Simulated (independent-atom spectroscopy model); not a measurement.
# Microprobe k-ratios of NaTbSe₂

Material: NaTbSe₂, density 5.502 g/cm³ (from a DFT-relaxed cell). Simulated microprobe data: single-scattering Monte Carlo (8000 tracks, Dirac elastic cross sections, Joy-Luo stopping), k-ratios against notional pure-element standards, absorption on the way out, no fluorescence or Coster-Kronig feeding. H to Be give no line.

Beam 15 keV at normal incidence, take-off angle 40°.

| line | mass share (%) | k-ratio | k / mass fraction | escaping fraction | mean depth (nm) |
| --- | --- | --- | --- | --- | --- |
| Na Kα | 6.8 | 0.0601 | 0.89 | 0.59 | 340 |
| Tb Lα | 46.8 | 0.430 | 0.92 | 0.96 | 240 |
| Se Lα | 46.5 | 0.291 | 0.63 | 0.46 | 330 |

Run: 0.70 s of CPU time on 1 thread of Intel(R) Xeon(R) Processor @ 2.60GHz (shared host), peak memory 0.87 GiB. The time includes the standards where they had not yet been cached.
